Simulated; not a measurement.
# Does relaxation matter for the field gradients of SiO2 with Cl replacing O?

Start: a supercell of SiO2 (space group P6_322) built from a computed structure from the Materials Project (it need not be an observed phase), with all atoms left at the host's positions.

Space group P321 (No. 150); a = 8.7799, c = 8.5585 Å, γ = 120.00°.

| site | Wyckoff | site symmetry | x | y | z |
| --- | --- | --- | --- | --- | --- |
| Si1 | 2c | 3.. | 0.0000 | 0.0000 | 0.6871 |
| Si2 | 2d | 3.. | 0.3333 | 0.6667 | 0.6871 |
| Si3 | 2d | 3.. | 0.6667 | 0.3333 | 0.6871 |
| Si7 | 6g | 1 | 0.0000 | 0.3333 | 0.8129 |
| O13 | 6g | 1 | 0.8071 | 0.2808 | 0.7500 |
| O14 | 6g | 1 | 0.1404 | 0.9475 | 0.7500 |
| O15 | 6g | 1 | 0.4738 | 0.6142 | 0.7500 |
| Cl | 1b | 32. | 0.0000 | 0.0000 | 0.5000 |
| O29 | 2d | 3.. | 0.3333 | 0.6667 | 0.5000 |
| O31 | 3e | .2. | 0.0000 | 0.3333 | 0.0000 |

One atom of each set is listed.

All values are calculated (DFT, PBE, plane waves and PAW, scalar-relativistic, 420 eV cutoff, Γ-centred 3×3×2 k-points, Fermi–Dirac smearing 0.01 eV, cell charge +1), not measured.

The largest force at the start is 27 eV/Å. Relaxing the ions at fixed cell moves them by 0.618 Å at most (atom 4, Si) and 0.301 Å rms.

| site | moved (Å) | first shell before | first shell after | V_zz before (10²¹ V/m²) | η before |
| --- | --- | --- | --- | --- | --- |
| Si1 | 0.618 | 1 Cl at 1.60 Å, 3 O at 1.61 Å | 3 O at 1.59 Å, 1 Cl at 2.22 Å | -1.60 | 0.00 |
| Si2 | 0.110 | 4 O at 1.60–1.61 Å | 4 O at 1.59–1.62 Å | -0.10 | 0.00 |
| Si3 | 0.075 | 4 O at 1.60–1.61 Å | 4 O at 1.58–1.63 Å | -0.12 | 0.00 |
| Si7 | 0.150 | 4 O at 1.60–1.61 Å | 4 O at 1.60–1.65 Å | 0.60 | 0.10 |
| O13 | 0.123 | 2 Si at 1.61 Å, angle 151° | 2 Si at 1.62–1.63 Å, angle 138° | 9.69 | 0.11 |
| O14 | 0.438 | 2 Si at 1.61 Å, angle 151° | 2 Si at 1.59–1.65 Å, angle 147° | 9.38 | 0.07 |
| O15 | 0.175 | 2 Si at 1.61 Å, angle 151° | 2 Si at 1.61–1.62 Å, angle 152° | 9.57 | 0.15 |
| Cl | 0.000 | 2 Si at 1.60 Å, angle 180° | 2 Si at 2.22 Å, angle 180° | 4.45 | 0.00 |
| O29 | 0.094 | 2 Si at 1.60 Å, angle 180° | 2 Si at 1.58–1.59 Å, angle 180° | 10.14 | 0.00 |
| O31 | 0.544 | 2 Si at 1.60 Å, angle 180° | 2 Si at 1.60 Å, angle 151° | 10.34 | 0.04 |

Task: How do the gradients change?

Result: 

| site | V_zz after | η after | change of V_zz |
| --- | --- | --- | --- |
| Si1 | 7.98 | 0.00 | +9.58 |
| Si2 | -0.41 | 0.00 | -0.31 |
| Si3 | -0.48 | 0.00 | -0.36 |
| Si7 | 1.88 | 0.36 | +1.28 |
| O13 | 9.10 | 0.35 | -0.59 |
| O14 | 9.77 | 0.12 | +0.39 |
| O15 | 9.86 | 0.18 | +0.29 |
| Cl | 26.5 | 0.00 | +22.10 |
| O29 | 9.90 | 0.00 | -0.24 |
| O31 | 9.22 | 0.24 | -1.12 |

The largest change of V_zz is on Cl, from 4.45 to 26.5. Where |V_zz| stays above 0.1, η moves most on Si7, from 0.10 to 0.36. V_zz changes sign on Si1 (same axis). The host's own positions weren't relaxed first, so part of the change far from the defect can be the host's relaxation.

The defect repeats with the cell of 36 atoms, so it feels its images: sites between two images don't show the values beside a lone defect, and zeros or small values of η there can come from the images' arrangement. O and Si carry a gradient in the pure host already, so the values there aren't the defect's effect alone. A uniform background compensates the cell's charge.
Before: The cell keeps the host's lattice, where the PBE pressure is 12 GPa (in a charged cell this depends on the convention for the mean potential). The neighbours have not yet relaxed around the defect (largest force 27 eV/Å), so the values at and beside it are those of a strained start, not of the defect in a real crystal.
After: The relaxation keeps the site symmetry 32 of the start, so the impurity can't leave its site, and an angle of 180° at it is imposed, not found; a start off the site could end lower.

Of two timed runs behind this (inputs of 36 atoms), the shorter took 84 s of wall time and the longer 7.4 min, on one thread of Arm Neoverse V1. Launch command: `dft run input.yaml --threads 1 --pin off --max-ram 3072MiB --backend cpu --events-out ev --progress --plain --runs-dir out`. The machines were shared, so the times are rough. The program was a development build.
